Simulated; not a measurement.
InGaP2:

```xyz
4
Lattice="2.0274 1.1705 6.6343 -2.0274 1.1705 6.6343 0.0000 -2.3410 6.6343" Properties=species:S:1:pos:R:3 pbc="T T T"
In    0.0000    0.0000    9.9466
Ga    0.0000    0.0000   19.8987
P     0.0000    0.0000    7.3650
P     0.0000    0.0000   17.5231
```

The cell comes from a database or a generator and needn't be the stable form of this composition.

Base run:

- Program: an electronic-structure code
- Functional: PBEsol
- Potentials or basis: all-electron LAPW, scalar-relativistic
- Cutoff: 249 eV (chosen from the basis error)
- Basis error allowed: 0.002 eV/atom
- k mesh: 8 × 8 × 8
- Occupations: fermi-dirac, width 0.05 eV
- Spin: no spin polarisation

Its results: band gap on the k mesh 0.48 eV, direct; pressure -2.6 GPa; largest force 0.055 eV/Å.

**Question.** After a change of settings the same cell gave: band gap on the k mesh 0.36 eV, direct; pressure -4.4 GPa; largest force 0.071 eV/Å. Which change was it?
A. functional from PBEsol to r2SCAN
B. functional from PBEsol to PBE
C. functional from PBEsol to LDA

**Answer.** C.

LDA binds more tightly than PBEsol, so the same cell stands under less pressure.

Caveats: spin-orbit coupling is left out, which moves the levels of the heavy elements.

Wall-clock times with 4 atoms in the input: PBEsol band structure, 50 s; LDA band structure, 50 s; PBE band structure, 61 s; r2SCAN band structure, 61 s. They ran on 2 threads of Intel Xeon at 2.7 GHz. The times give a sense of scale, and aren't a controlled comparison. The hosts were shared, so the times are rough. The program was a development build.
